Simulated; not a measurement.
## Yb3PbO: settings compared

The command:

```bash
dft run input.yaml --threads 1 --pin off --max-ram 2560MiB --backend cpu --events-out ev --progress --plain --runs-dir out
```

input.yaml:

```yaml
crystal:
  lattice:
    - [4.92168, 0.0, 0.0]
    - [0.0, 4.92168, 0.0]
    - [0.0, 0.0, 4.92168]
  atoms:
    - { symbol: Pb, position: [0.0, 0.0, 0.0] }
    - { symbol: O, position: [0.5, 0.5, 0.5] }
    - { symbol: Yb, position: [0.0, 0.5, 0.5] }
    - { symbol: Yb, position: [0.5, 0.0, 0.5] }
    - { symbol: Yb, position: [0.5, 0.5, 0.0] }
  symmetry: { tolerance: 0.0003 }
kpoints:
  mp_grid: { grid: [4, 4, 4], shift: [0, 0, 0] }
magnetization:
  spin_polarized: false
scf:
  occupations: { method: fermi_dirac, width: 0.0594 }
hamiltonian:
  pseudopotentials: { kind: paw }
  xc: r2scan
basis:
  ecutwfc: 500
output:
  forces: true
  stress: true
  eigenvalues: true
  write_density: true
  write_potential: true
  elf: true
  volumetric_format: npy
```

Origin of the cell: a database entry, scaled a little.

Output of this run (shortened):

```
Pseudopotentials: kind: paw
Pseudopotential: Pb, paw, valence charge 14, recommended cutoff 500 eV (meta_gga), Pb.paw
Pseudopotential: O, paw, valence charge 6, recommended cutoff 500 eV (meta_gga), O.paw
Pseudopotential: Yb, paw, valence charge 24, recommended cutoff 500 eV (meta_gga), Yb.paw
Functional definition: r2SCAN
  exchange = r2scan_x(k0 = k0, k1 = k1, a1 = a1)
  correlation = r2scan_c
Crystal: 5 atoms, lattice volume = 119.218 Å³
Basis set: ecut = 500 eV, 2969 PW (Γ), exchange–correlation on 144×144×144 points (64 copies of the dense FFT grid, shifted against one another)
Bands: 56, of which v1, the nominal top of the filled ones, is band 46 counted from 1 (45 counted from 0)
Symmetry: 48 space group operations
[… 11 lines left out …]
Initial density: superposition of atomic densities (neutral atoms: chi_scale 0, normalization atom), corrected by the library's trained network
Functional: x = r2scan, c = r2scan; τ floored in thin density (d = 2e-4 eV/Å³)
SCF iter   1: F=—  HF=-53912.844294 eV  Δρ=3.25e-2  dr2=1.02e0  dr2_τ=5.79e-2  defer=1
SCF iter   2: F=—  HF=-53914.811861 eV  Δρ=1.66e-1  dr2=2.64e1  dr2_τ=6.12e-2  defer=39  recentre
SCF iter   3: F=—  HF=-53912.807769 eV  Δρ=2.20e-2  dr2=4.73e-1  dr2_τ=1.38e-3  defer=10
SCF iter   4: F=—  HF=-53912.717829 eV  Δρ=4.20e-3  dr2=2.28e-2  dr2_τ=1.13e-3  defer=21
SCF iter   5: F=—  HF=-53912.723720 eV  Δρ=6.03e-3  dr2=3.66e-2  dr2_τ=1.09e-3  defer=21
[… 3 lines left out …]
SCF iter   9: F=—  HF=-53912.717651 eV  Δρ=7.03e-4  dr2=5.19e-4  dr2_τ=1.23e-6  defer=19
SCF iter  10: F=—  HF=-53912.717588 eV  Δρ=1.03e-4  dr2=1.25e-5  dr2_τ=8.69e-8  defer=19
SCF iter  11: F=—  HF=-53912.717593 eV  Δρ=9.73e-5  dr2=8.91e-6  dr2_τ=5.37e-8  defer=19
SCF iter  12: F=—  HF=-53912.717592 eV  Δρ=3.11e-5  dr2=8.97e-7  dr2_τ=2.44e-8  defer=19
SCF iter  13: F=-53912.717592 eV  HF=-53912.717592 eV  Δρ=3.02e-6  dr2=8.14e-9  dr2_τ=1.24e-9
SCF 1 converged in 13 iterations: F = -53912.717592 eV  dr2 = 8.14e-9
SCF converged after 13 iterations
Free energy (F): -53912.717592 eV
Harris-Foulkes:  -53912.717592 eV  (|F-HF|=5.41e-8)
Internal energy: -53912.681065 eV  (E = F + TS)
E sigma→0 (E₀):  -53912.699328 eV
Entropy (-TS):   -0.036528 eV (-7.306 meV/atom)
Fermi energy:    13.597242 eV
--- Per-component energies (eV) ---
  E_band       = 179.868680
  E_kinetic    = 1534.823334
  E_local      = -19354.679967  (includes V_loc(G=0)·N_el)
  E_nonlocal   = 2040.518408
  E_hartree    = 8437.670604
  E_xc         = -763.436691
  E_vxc        = -938.114571  (∫ρ·V_xc dr)
  E_paw        = -32694.487708  (= ΣΔE_a)
  E_vpaw       = -37.889066  (= ΣTr[D̂ρ^β])
  E_aug_tail   = 0.001026  (compensation charges beyond the density's cutoff)
  E_vtau       = 59.878950  (kinetic-family band-sum trace: ∫τ·v_τ [+ j·A + Jᵃ·Aᵃ] dr)
  E_ewald      = -13116.571253
  E_core_change = 3.481180  (= ΣΔE_core)
  E_smearing   = -0.036528  (= −TS)
  Σ components = -53912.717592   (vs F -53912.717592, Δ=0.00e0)
--- Forces (eV/Å), atoms counted from 1 ---
  atom   1  Pb    -0.000000     0.000000    -0.000000
  atom   2  O      0.000000     0.000000    -0.000000
  atom   3  Yb     0.000000    -0.000000    -0.000000
  atom   4  Yb    -0.000000    -0.000000     0.000000
  atom   5  Yb     0.000000     0.000000    -0.000000
  max |Σ_I F_I| component: 0.0 eV/Å
--- Stress (GPa, compression-positive) ---
       -4.645925       0.000000       0.000000
       -0.000000      -4.645925       0.000000
        0.000000       0.000000      -4.645925
  P = ⅓ Tr σ = -4.6459 GPa (-46.459 kbar)
```

The same input was run again with these changes:

1. `hamiltonian.xc` r2scan → lda; `scf.initial_density.chi_scale` default → 0.3
2. `hamiltonian.pseudopotentials` { kind: paw } → { kind: paw, source: jth }; `scf.eigensolver.kind` default → davidson; `basis.precision` default → f64; `kpoints.mp_grid.grid` [4, 4, 4] → [2, 2, 2]
3. `scf.n_extra_bands` default → 16
4. `scf.n_extra_bands` default → 0; `scf.occupations` { method: fermi_dirac, width: 0.0594 } → { method: fermi_dirac, width: 0.3 }; `scf.max_iter` default → 100

| run | end | SCF iterations | P (GPa) | max force component (eV/Å) | moment (μB) | ΔE(σ→0) (meV/atom) |
| --- | --- | --- | --- | --- | --- | --- |
| base | converged | 13 | -4.65 | 0.000 | – | 0 |
| 1 | converged | 14 | -8.33 | 0.000 | – | – |
| 2 | converged | 17 | -3.36 | 0.000 | – | – |
| 3 | converged | 13 | -4.65 | 0.000 | – | 0.00 |
| 4 | input refused | 0 | – | – | – | – |

Energies are compared only where functional, datasets, charge and starting cell are the same.

Not properties of the system: run 2 (too coarse or loose: `kpoints.mp_grid.grid` = [2, 2, 2]).

Caveats of the base run: f shells without a U or exact exchange are poorly placed; no spin polarisation, so a magnetic state may lie lower; no spin-orbit coupling, though heavy elements are present; the k mesh is coarse if the cell is a metal.

Run 2: the cutoff lies below the datasets' advice.

Time of the base run: 7.3 s on 1 thread of AMD EPYC 9R45 96-Core Processor (Zen 5), with other jobs on the host, peak memory 0.69 GiB, from the program's own first density.
